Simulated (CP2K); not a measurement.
# MgTl (Pm-3m) in CP2K: reference runs

Reference runs on MgTl: the cell as given and a disturbed copy.

Program: CP2K 2026.2. These are calculated values, not measurements. Logs are shortened: lines on timing, memory, paths and dates and some standing lists are left out, and cuts for length are marked.

## 1. The structure

The structure is cubic, space group Pm-3m (No. 221). The conventional cell has a = 3.628 Å, b = 3.628 Å, c = 3.628 Å, α = 90.00°, β = 90.00°, γ = 90.00°. Tl (site symmetry m-3m) is surrounded by 8 Mg at 3.14 Å. Mg (site symmetry m-3m) has 8 Tl at 3.14 Å as nearest neighbours.

## 2. Single point, PBEsol

Input file mgtl_scf.inp:

```
&GLOBAL
  PROJECT mgtl_scf
  RUN_TYPE ENERGY_FORCE
  PRINT_LEVEL LOW
&END GLOBAL
&FORCE_EVAL
  METHOD QS
  STRESS_TENSOR ANALYTICAL
  &DFT
    BASIS_SET_FILE_NAME BASIS_MOLOPT_UZH
    POTENTIAL_FILE_NAME POTENTIAL_UZH
    &MGRID
      CUTOFF 1400
      REL_CUTOFF 60
      NGRIDS 5
    &END MGRID
    &QS
      METHOD GPW
      EPS_DEFAULT 1.0E-10
    &END QS
    &KPOINTS
      SCHEME MONKHORST-PACK 7 7 7
      GAMMA_CENTERED T
      SYMMETRY T
      SYMMETRY_BACKEND SPGLIB
    &END KPOINTS
    &SCF
      SCF_GUESS ATOMIC
      EPS_SCF 1.0E-6
      MAX_SCF 100
      ADDED_MOS 10
      CHOLESKY OFF
      EPS_EIGVAL 1.0E-7
      &DIAGONALIZATION ON
        ALGORITHM STANDARD
      &END DIAGONALIZATION
      &MIXING ON
        METHOD BROYDEN_MIXING
        ALPHA 0.4
        BETA 1.5
        NBUFFER 8
      &END MIXING
      &SMEAR ON
        METHOD FERMI_DIRAC
        ELECTRONIC_TEMPERATURE [K] 580.226
      &END SMEAR
    &END SCF
    &XC
      &XC_FUNCTIONAL
        &GGA_X_PBE_SOL
        &END GGA_X_PBE_SOL
        &GGA_C_PBE_SOL
        &END GGA_C_PBE_SOL
      &END XC_FUNCTIONAL
    &END XC
    &PRINT
      &KPOINTS ON
      &END KPOINTS
      &MULLIKEN ON
      &END MULLIKEN
      &MO ON
        ENERGIES T
        OCCUPATION_NUMBERS T
        &EACH
          QS_SCF 0
        &END EACH
        ADD_LAST NUMERIC
      &END MO
      &LOWDIN ON
      &END LOWDIN
      &HIRSHFELD ON
        SHAPE_FUNCTION DENSITY
      &END HIRSHFELD
      &E_DENSITY_CUBE ON
        STRIDE 2
      &END E_DENSITY_CUBE
      &V_HARTREE_CUBE ON
        STRIDE 2
      &END V_HARTREE_CUBE
      &ELF_CUBE ON
        STRIDE 2
      &END ELF_CUBE
    &END PRINT
  &END DFT
  &SUBSYS
    &CELL
      ABC 3.6280000000 3.6280000000 3.6280000000
      ALPHA_BETA_GAMMA 90.0000000000 90.0000000000 90.0000000000
      PERIODIC XYZ
    &END CELL
    &COORD
      Tl  1.8140000000 1.8140000000 1.8140000000
      Mg  0.0000000000 0.0000000000 0.0000000000
    &END COORD
    &KIND Tl
      BASIS_SET TZVP-MOLOPT-PBE-GTH-q13
      POTENTIAL GTH-PBE-q13
    &END KIND
    &KIND Mg
      BASIS_SET TZVP-MOLOPT-PBE-GTH-q10
      POTENTIAL GTH-PBE-q10
    &END KIND
    &PRINT
      &ATOMIC_COORDINATES ON
      &END ATOMIC_COORDINATES
      &CELL ON
      &END CELL
    &END PRINT
  &END SUBSYS
  &PRINT
    &FORCES ON
    &END FORCES
    &STRESS_TENSOR ON
    &END STRESS_TENSOR
  &END PRINT
&END FORCE_EVAL
```

Potentials or basis: POTENTIAL_UZH Tl GTH-PBE-q13, Mg GTH-PBE-q10; TZVP-MOLOPT-PBE-GTH basis.

Run with:

```bash
$ OMP_NUM_THREADS=1 cp2k.psmp -i mgtl_scf.inp -o mgtl_scf.out
```

mgtl_scf.out:

```text

 CP2K| version string:                                       CP2K version 2026.2
 CP2K| Input file name                                              mgtl_scf.inp

 GLOBAL| Force Environment number                                              1
 GLOBAL| Basis set file name                                    BASIS_MOLOPT_UZH
 GLOBAL| Potential file name                                       POTENTIAL_UZH
 GLOBAL| MM Potential file name                                     MM_POTENTIAL
 GLOBAL| Coordinate file name                                      __STD_INPUT__
 GLOBAL| Method name                                                        CP2K
 GLOBAL| Project name                                                   mgtl_scf
 GLOBAL| Run type                                                   ENERGY_FORCE
 GLOBAL| FFT library                                                       FFTW3
[... 8 lines left out ...]
 GLOBAL| CPU model name                                                  UNKNOWN

 CELL| Volume [angstrom^3]:                                            47.753129
 CELL| Vector a [angstrom]:       3.628     0.000     0.000   |a| =     3.628000
 CELL| Vector b [angstrom]:       0.000     3.628     0.000   |b| =     3.628000
 CELL| Vector c [angstrom]:       0.000     0.000     3.628   |c| =     3.628000
 CELL| Angle (b,c), alpha [degree]:                                    90.000000
 CELL| Angle (a,c), beta  [degree]:                                    90.000000
 CELL| Angle (a,b), gamma [degree]:                                    90.000000
 CELL| Numerically orthorhombic:                                             YES
 CELL| Periodicity                                                           XYZ

 CELL_REF| Volume [angstrom^3]:                                        47.753129
 CELL_REF| Vector a [angstrom     3.628     0.000     0.000   |a| =     3.628000
 CELL_REF| Vector b [angstrom     0.000     3.628     0.000   |b| =     3.628000
 CELL_REF| Vector c [angstrom     0.000     0.000     3.628   |c| =     3.628000
 CELL_REF| Angle (b,c), alpha [degree]:                                90.000000
 CELL_REF| Angle (a,c), beta  [degree]:                                90.000000
 CELL_REF| Angle (a,b), gamma [degree]:                                90.000000
 CELL_REF| Numerically orthorhombic:                                         YES
 CELL_REF| Periodicity                                                       XYZ

[... 8 lines left out ...]
 TOTAL NUMBERS AND MAXIMUM NUMBERS

  Total number of            - Atomic kinds:                                   2
                             - Atoms:                                          2
                             - Shell sets:                                     2
                             - Shells:                                        16
                             - Primitive Cartesian functions:                 13
                             - Cartesian basis functions:                     50
                             - Spherical basis functions:                     44

  Maximum angular momentum of- Orbital basis functions:                        3
                             - Local part of the GTH pseudopotential:          2
                             - Non-local part of the GTH pseudopotential:      4

 MODULE QUICKSTEP: ATOMIC COORDINATES IN ANGSTROM

   Atom Kind Element         X             Y             Z       Z(eff)     Mass
      1    1 Tl   81      1.814000      1.814000      1.814000  13.0000 204.3833
      2    2 Mg   12      0.000000      0.000000      0.000000  10.0000  24.3050

 SCF PARAMETERS         Density guess:                                    ATOMIC
                        --------------------------------------------------------
                        max_scf:                                             100
[... 7 lines left out ...]
                        --------------------------------------------------------
                        level_shift [a.u.]:                             0.000000
                        added MOs                                        10    0
                        --------------------------------------------------------
                        Mixing method:                            BROYDEN_MIXING
[... 11 lines left out ...]
 *******************************************************************************
 BRILLOUIN| K-point scheme                                        Monkhorst-Pack
 BRILLOUIN| K-Point grid                                             7    7    7
 BRILLOUIN| Gamma-centered k-point mesh                                     ON
 BRILLOUIN| K-point symmetry accuracy                               0.100000E-05
 BRILLOUIN| K-Point point group symmetrization                                ON
 BRILLOUIN| Symmetry backend                                             SPGLIB
 BRILLOUIN| Symmetry reduction method                                    SPGLIB
 BRILLOUIN| Wavefunction type                                            COMPLEX
 BRILLOUIN| List of Kpoints [2 Pi/Bohr]                                       20
 BRILLOUIN| Number           Weight            X              Y              Z
 BRILLOUIN|     1           0.02332       -0.42857       -0.42857       -0.42857
 BRILLOUIN|     2           0.06997       -0.42857       -0.42857       -0.28571
 BRILLOUIN|     3           0.06997       -0.42857       -0.42857       -0.14286
 BRILLOUIN|     4           0.03499       -0.42857       -0.42857        0.00000
 BRILLOUIN|     5           0.06997       -0.42857       -0.28571       -0.28571
 BRILLOUIN|     6           0.13994       -0.42857       -0.28571       -0.14286
[... 12 lines left out ...]
 BRILLOUIN|    19           0.01749       -0.14286        0.00000        0.00000
 BRILLOUIN|    20           0.00292        0.00000        0.00000        0.00000
[... 25 lines left out ...]
    11 Broy./Diag. 0.40E+00    2.2     0.00002122      -113.0167764295 -4.89E-05
    12 Broy./Diag. 0.40E+00    2.2     0.00000097      -113.0168016371 -2.52E-05

  *** SCF run converged in    12 steps ***

  Electronic density on regular grids:        -22.9999999976        0.0000000024
  Core density on regular grids:               22.9999999985       -0.0000000015
  Total charge density on r-space grids:        0.0000000009
  Total charge density g-space grids:           0.0000000009

  Overlap energy of the core charge distribution:               0.00000000000000
  Self energy of the core charge distribution:               -233.08142174708098
  Core Hamiltonian energy:                                     68.49502795277388
  Hartree energy:                                              66.59874350034400
  Exchange-correlation energy:                                -15.02902770375452
  Electronic entropic energy:                                  -0.00012363942716
  Fermi energy:                                                 0.26114009894998

  Total energy:                                              -113.01680163709972
  Total energy (extrapolated to T->0):                       -113.01673981738614

 MO| EIGENVALUES AND OCCUPATION NUMBERS FOR K POINT 1
 MO|
 MO|  Index      Eigenvalue [a.u.]        Eigenvalue [eV]             Occupation
 MO|      1              -2.547937             -69.332895               2.000000
 MO|      2              -1.326660             -36.100260               2.000000
 MO|      3              -1.326660             -36.100259               2.000000
 MO|      4              -1.326660             -36.100259               2.000000
 MO|      5              -0.163336              -4.444589               2.000000
 MO|      6              -0.163098              -4.438122               2.000000
[... 70 lines left out ...]
 MO|     21               1.011477              27.523683               0.000000
 MO|     22               1.035816              28.185997               0.000000
 MO| Sum:                                                              24.000001
 MO| E(Fermi):            0.261140 a.u.          7.105983 eV
 MO| Band gap:            0.106102 a.u.          2.887183 eV

 MO| EIGENVALUES AND OCCUPATION NUMBERS FOR K POINT 4
 MO|
 MO|  Index      Eigenvalue [a.u.]        Eigenvalue [eV]             Occupation
 MO|      1              -2.547942             -69.333024               2.000000
 MO|      2              -1.326670             -36.100539               2.000000
 MO|      3              -1.326670             -36.100526               2.000000
 MO|      4              -1.326536             -36.096874               2.000000
 MO|      5              -0.165019              -4.490400               2.000000
 MO|      6              -0.159799              -4.348364               2.000000
[... 14 lines left out ...]
 MO|     21               1.001020              27.239144               0.000000
 MO|     22               1.025828              27.914211               0.000000
 MO| Sum:                                                              24.000035
 MO| E(Fermi):            0.261140 a.u.          7.105983 eV
 MO| Band gap:            0.109646 a.u.          2.983613 eV

 MO| EIGENVALUES AND OCCUPATION NUMBERS FOR K POINT 5
 MO|
 MO|  Index      Eigenvalue [a.u.]        Eigenvalue [eV]             Occupation
 MO|      1              -2.547946             -69.333129               2.000000
 MO|      2              -1.326668             -36.100468               2.000000
 MO|      3              -1.326619             -36.099150               2.000000
 MO|      4              -1.326619             -36.099147               2.000000
 MO|      5              -0.161676              -4.399436               2.000000
 MO|      6              -0.160822              -4.376203               2.000000
[... 266 lines left out ...]
 MO|     21               0.891957              24.271374               0.000000
 MO|     22               0.941918              25.630887               0.000000
 MO| Sum:                                                              22.000000
 MO| E(Fermi):            0.261140 a.u.          7.105983 eV

 [... the levels of further k-points ...]

 The electron density is written in Cube    file format to the file:

 mgtl_scf-ELECTRON_DENSITY-1_0.cube

 !-----------------------------------------------------------------------------!
                     Mulliken Population Analysis

 #  Atom  Element  Kind  Atomic population                           Net charge
       1     Tl       1         13.719157                             -0.719157
       2     Mg       2          9.280843                              0.719157
 # Total charge                             23.000000                 -0.000000

 !-----------------------------------------------------------------------------!

 !-----------------------------------------------------------------------------!
                           Hirshfeld Charges

  #Atom  Element  Kind  Ref Charge     Population                    Net charge
      1       Tl     1      13.000         13.126                        -0.126
      2       Mg     2      10.000          9.874                         0.126

  Total Charge                                                            0.000
 !-----------------------------------------------------------------------------!

 LOWDIN POPULATION ANALYSIS

 #  Atom  Element  Kind  Atomic population                           Net charge
       1     Tl       1         14.006905                             -1.006905
       2     Mg       2          8.993095                              1.006905
 # Total charge                             23.000000                 -0.000000

               ----- ELF is computed on the real space grid -----

 ELF is written in Cube    file format to the file:

 mgtl_scf-ELF_S1-1_0.cube

 ENERGY| Total FORCE_EVAL ( QS ) energy [hartree]           -113.016801655113085

 FORCES| Atomic forces [hartree/bohr]
 FORCES|   Atom     x               y               z               |f|
 FORCES|      1 -9.37492517E-10 -9.37852928E-10 -9.38400808E-10   1.62451729E-09
 FORCES|      2  1.11696343E-08  1.10082688E-08  1.13112526E-08   1.93361616E-08
 FORCES| Sum     1.02321417E-08  1.00704158E-08  1.03728518E-08
 FORCES| Total atomic force                                       1.77117490E-08

 STRESS| Analytical stress tensor [bar]
 STRESS|                        x                   y                   z
 STRESS|      x       -8.26174141739E+02   2.87363387844E-03   2.91684452648E-03
 STRESS|      y        2.87363387844E-03  -8.26172596334E+02   2.82917153232E-03
 STRESS|      z        2.91684452648E-03   2.82917153232E-03  -8.26389960192E+02
 STRESS| 1/3 Trace                                            -8.26245566089E+02
 STRESS| Determinant                                          -5.64062744050E+08

 STRESS| Eigenvectors and eigenvalues of the analytical stress tensor [bar]
 STRESS|                        1                   2                   3
 STRESS| Eigenvalues  -8.26390035415E+02  -8.26176343116E+02  -8.26170319734E+02
 STRESS|      x          -0.013337435617      0.792489223317      0.609740062434
 STRESS|      y          -0.012832835693     -0.609879744475      0.792390065313
 STRESS|      z           0.999828700898      0.002743757443      0.018304115817
```

It took 37 s on 1 thread of Arm Neoverse V1, shared host; peak memory 0.54 GiB.

Results:

```yaml
Free_energy: -3075.3436 eV
Pressure: -0.1 GPa
Band_gap_on_the_k_mesh: none (metal or under the smearing width)
Mulliken_charges: Tl -0.72; Mg +0.72 e
Hirshfeld_charges: Tl -0.13; Mg +0.13 e
```

Caveat: Mulliken charges move with the basis; the potentials were made for another functional, which shifts forces and pressure; the basis of atomic orbitals isn't converged, which shifts pressures, moduli and gaps.

## 3. Single point, PBEsol (atoms moved at random, drawn with an rms of 0.05 Å)

mgtl_scf.inp: that of step 2 with these lines changed.

```diff
@@ -14,3 +14,3 @@
       REL_CUTOFF 60
-      NGRIDS 5
+      NGRIDS 4
     &END MGRID
@@ -44,3 +44,3 @@
         METHOD FERMI_DIRAC
-        ELECTRONIC_TEMPERATURE [K] 580.226
+        ELECTRONIC_TEMPERATURE 580.23
       &END SMEAR
@@ -73,11 +73,2 @@
       &END HIRSHFELD
-      &E_DENSITY_CUBE ON
-        STRIDE 2
-      &END E_DENSITY_CUBE
-      &V_HARTREE_CUBE ON
-        STRIDE 2
-      &END V_HARTREE_CUBE
-      &ELF_CUBE ON
-        STRIDE 2
-      &END ELF_CUBE
     &END PRINT
@@ -91,4 +82,4 @@
     &COORD
-      Tl  1.8140000000 1.8140000000 1.8140000000
-      Mg  0.0000000000 0.0000000000 0.0000000000
+      Tl  1.8074224360 1.8200769000 1.7980549400
+      Mg  -0.0273732600 0.0247030520 0.0358083600
     &END COORD
```

Potentials or basis: POTENTIAL_UZH Tl GTH-PBE-q13, Mg GTH-PBE-q10; TZVP-MOLOPT-PBE-GTH basis.

Run with:

```bash
$ OMP_NUM_THREADS=1 cp2k.psmp -i mgtl_scf.inp -o mgtl_scf.out
```

Run time: 66 s. Hardware: 1 thread of Arm Neoverse V1, shared host; peak memory 0.56 GiB.

The run converged. Its results:

```
Free energy            : -3075.3316 eV
Pressure               : -0.1 GPa
Band gap on the k mesh : none (metal or under the smearing width)
Mulliken charges       : Tl -0.72; Mg +0.72 e
Hirshfeld charges      : Tl -0.13; Mg +0.13 e
```

Levels at points of the mesh, in eV from the Fermi level:
| k point | band 9 | band 10 | band 11 | band 12 | band 13 | band 14 | band 15 | band 16 |
| --- | --- | --- | --- | --- | --- | --- | --- | --- |
| (0.00, 0.00, 0.00) | -11.24 | -9.58 | 2.48 | 2.48 | 2.48 | 3.54 | 6.24 | 6.24 |

Caveat: Mulliken charges move with the basis; the magnetic or orbital state may not be the lowest; the potentials were made for another functional, which shifts forces and pressure; the basis of atomic orbitals isn't converged, which shifts pressures, moduli and gaps.
